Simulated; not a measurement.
# InHg: the change of pressure with volume per atom

Results calculated with an electronic-structure code, not measured. Periodic Kohn-Sham DFT of a crystal at fixed atoms; pressure and stress are positive in compression; the energy is the free energy less that of spherical unpolarised free atoms; site moments are those in the method's own spheres, positive along +z.

Cell of the first row (space group R-3m, No. 166):
```
cell vectors (Å)
   1.7495     1.0101     4.2997
  -1.7495     1.0101     4.2997
   0.0000    -2.0202     4.2997
atoms (fractions of the cell vectors)
In  0.50000  0.50000  0.50000
Hg  0.00000  0.00000  0.00000
```

Settings of every row: method all-electron PAW; functional PBEsol; relativity scalar; k mesh 11x11x11; filling fermi-dirac; smearing width 0.05 eV; nucleus gaussian.

Atom start moment: 0 on all atoms.

Limits: no spin-orbit coupling on heavy atoms.

| row | volume per atom (Å³) | pressure (GPa) |
| --- | --- | --- |
| 1 | 22.796 | 3.811 |
| 2 | 23.281 | 2.553 |
| 3 | 23.766 | 1.471 |
| 4 | 24.008 | ? |
| 5 | 24.251 | 0.528 |
| 6 | 24.493 | 0.096 |
| 7 | 24.736 | -0.312 |
| 8 | 25.221 | -1.059 |
| 9 | 25.706 | -1.717 |

Question: what pressure should row 4 give?

Worked fit of pressure. Take u = (V_r/V)^(2/3) − 1 with V_r = 24.372 Å³ an atom, which is twice the finite (Eulerian) strain; such expansions in the strain, on which the Birch-Murnaghan equation of state is built, carry the rest volume and the bulk modulus. The shown rows have u = 0.04557, 0.031, 0.01693, 0.00332, -0.0033, -0.00983, -0.02257, -0.0349. Least squares give pressure = 0.3053 + 64.828 × u + 225.16 × u² + 866 × u³ GPa; a parabola predicts inner rows, each left out in turn, worse (root mean square 0.015 against 0.0059 GPa). The rows lie off it by 0.002, -0.004, -0.001, 0.005, 0.002, -0.001, -0.006, 0.003 (root mean square 0.0035 GPa), a smooth pattern that one more power would take up: the form is only approximate. The pressure vanishes at u = -0.0048, or V = 24.55 Å³ an atom, and there the bulk modulus at fixed shape and fractions is B = −V dP/dV = (2/3)(1 + u) dP/du = 41.6 GPa. Letting shape and atoms relax would as a rule lower it, by much in layered, chain or molecular crystals. The withheld row has u = 0.01008, so the fit gives 0.3053 + 64.828 × (0.01008) + 225.16 × (0.01008)² + 866 × (0.01008)³ = 0.983 GPa.

The calculation gave 0.985 GPa. The fit lies 0.002 GPa (0.036 % of the column's range) below it; its largest miss of a shown row is 0.006 GPa.

Run times: 9 timed runs behind this (inputs of 2 atoms) took 19 to 25 s of wall time each (median 20 s), on one thread of Arm Neoverse V2. Launch command: `dft run input.yaml --threads 1 --pin off --max-ram 3072MiB --backend cpu --events-out ev --progress --plain --runs-dir out`. The hosts were shared with other jobs. The program was a development build.
